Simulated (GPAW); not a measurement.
Wanted: an ASE script for a GPAW 26.7.0 run.

```
Task                : relaxation of cell and atoms
Functional          : PBE
Dispersion          : D4
Potentials or basis : GPAW PAW data sets (gpaw-data 1.2.1)
Cutoff              : 600 eV
Basis               : pw
k mesh              : 12 × 12 × 12
Occupations         : fermi-dirac, width 0.05 eV
Spin                : no spin polarisation
Maxiter             : 150
Optimizer           : LBFGS
Fmax                : 0.05 eV/Å
Max steps           : 100
Convergence         : density=1e-05 forces=0.0001
```

The structure of W lies in POSCAR:

```
W
1.0
   -1.5823450000      1.5823450000      1.5823450000
    1.5823450000     -1.5823450000      1.5823450000
    1.5823450000      1.5823450000     -1.5823450000
W
1
Direct
    0.0000000000      0.0000000000      0.0000000000
```

One way to write it, as run:

run.py

```python
from ase.calculators.mixing import SumCalculator
from ase.filters import FrechetCellFilter
from ase.io import read, write
from ase.optimize import LBFGS
from dftd4.ase import DFTD4
from gpaw import GPAW, PW

atoms = read('POSCAR')

calc = GPAW(mode=PW(600),
            xc='PBE',
            kpts={'size': (12, 12, 12), 'gamma': True},
            occupations={'name': 'fermi-dirac', 'width': 0.05},
            nbands=16,
            convergence={'density': 1e-05, 'forces': 0.0001},
            maxiter=150,
            txt='gpaw.txt')
atoms.calc = SumCalculator([calc, DFTD4(method='pbe')])
opt = LBFGS(FrechetCellFilter(atoms), trajectory='relax.traj', logfile='-')
done = opt.run(fmax=0.05, steps=100)
calc.write('gs.gpw')
write('result.traj', atoms)
print('Converged:', done)
print('Cell:', atoms.cell.cellpar().round(4))
print('Volume:', round(atoms.get_volume(), 4))
print(atoms.get_scaled_positions().round(5))
```

Potentials or basis: GPAW PAW data sets (gpaw-data 1.2.1), pw.

Run with:

```console
$ OMP_NUM_THREADS=1 python run.py
```

Results of the run:

```json
{"Relaxed volume": "15.76 Å³/atom", "Relaxed cell": "a = 2.736 Å, b = 2.736 Å, c = 2.736 Å, α = 109.47°, β = 109.47°, γ = 109.47°", "Space group after relaxing (to 0.05 Å)": "Im-3m (No. 229)", "Energy gained by relaxing": "0.1 meV/atom", "Ionic steps": "2", "Pressure after relaxing": "0.4 GPa", "Band gap on the k mesh": "none (metal or under the smearing width)", "Dispersion energy per atom": "-0.726 eV"}
```

Caveat: the real-space grid changes only in steps as the cell moves; pairwise dispersion overbinds metals, which lowers pressure and volume.

Wall time 19 s on 1 thread of Arm Neoverse V1 (shared host), peak memory 0.15 GiB.
